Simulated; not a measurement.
GdSi2Rh2:

```
Gd Rh Si
1.0
    -2.02712    2.02712    5.00637
     2.02712   -2.02712    5.00637
     2.02712    2.02712   -5.00637
Gd Rh Si
1 2 2
Direct
  0.00000 0.00000 0.00000
  0.25000 0.75000 0.50000
  0.75000 0.25000 0.50000
  0.37687 0.37687 0.00000
  0.62313 0.62313 0.00000
```

The cell is a database's computed one.

* Program: an electronic-structure code
* Task: relaxation of cell and atoms
* Functional: revPBE
* Potentials or basis: built-in PAW
* Cutoff: 420 eV (not typed: the program's choice for these potentials)
* k mesh: 9 × 9 × 9
* Occupations: fermi-dirac, width 0.05 eV
* Spin: collinear spin, ferromagnetic start
* Starting moments: [7.0, 0.6, 0.6, 0.0, 0.0] μB

At the start: volume 16.46 Å³/atom.

Q: How do energy, volume and symmetry change on relaxing?

A: It ends after 6 steps and the volume is 16.92 Å³/atom (+2.8 %); space group I4/mmm (No. 139, to 0.05 Å); moment 7.12 μB per cell.

The path:
| step | energy change (eV) | largest force (eV/Å) | volume (Å³) |
| --- | --- | --- | --- |
| 1 | 0.0000 | 0.2232 | 82.29 |
| 2 | -0.0281 | 0.0676 | 85.14 |
| 3 | -0.0305 | 0.0150 | 84.63 |
| 4 | -0.0306 | 0.0122 | 84.59 |
| 5 | -0.0306 | 0.0002 | 84.58 |
| 6 | -0.0317 | 0.0005 | 84.58 |

Final structure:
```yaml
crystal:
  lattice:
    - [-2.04595, 2.04595, 5.05166]
    - [2.04595, -2.04595, 5.05166]
    - [2.04595, 2.04595, -5.05166]
  atoms:
    - { symbol: Gd, position: [0.00000, 0.00000, 0.00000] }
    - { symbol: Rh, position: [0.25000, 0.75000, 0.50000] }
    - { symbol: Rh, position: [0.75000, 0.25000, 0.50000] }
    - { symbol: Si, position: [0.37699, 0.37699, 0.00000] }
    - { symbol: Si, position: [0.62301, 0.62301, 0.00000] }
```

Caveat: the plane-wave basis is chosen anew once the cell has moved, so the energies of steps on either side of that aren't comparable; without U or exact exchange the f levels are misplaced, which can shift volumes; the PAW data sets come from PBE, with cores solved anew for the run's functional, which leaves a small shift of forces and pressure.

Time and hardware: the revPBE cell relaxation behind this (5 atoms in its input) took 52 s on 2 threads of Intel Xeon 6975P-C (Granite Rapids), with a peak memory of 0.71 GiB. The command was `dft run input.yaml --threads 2 --pin off --max-ram 5632MiB --backend cpu --events-out ev --progress --plain --runs-dir out`. The host was shared, so the time is rough. The program was a development build.
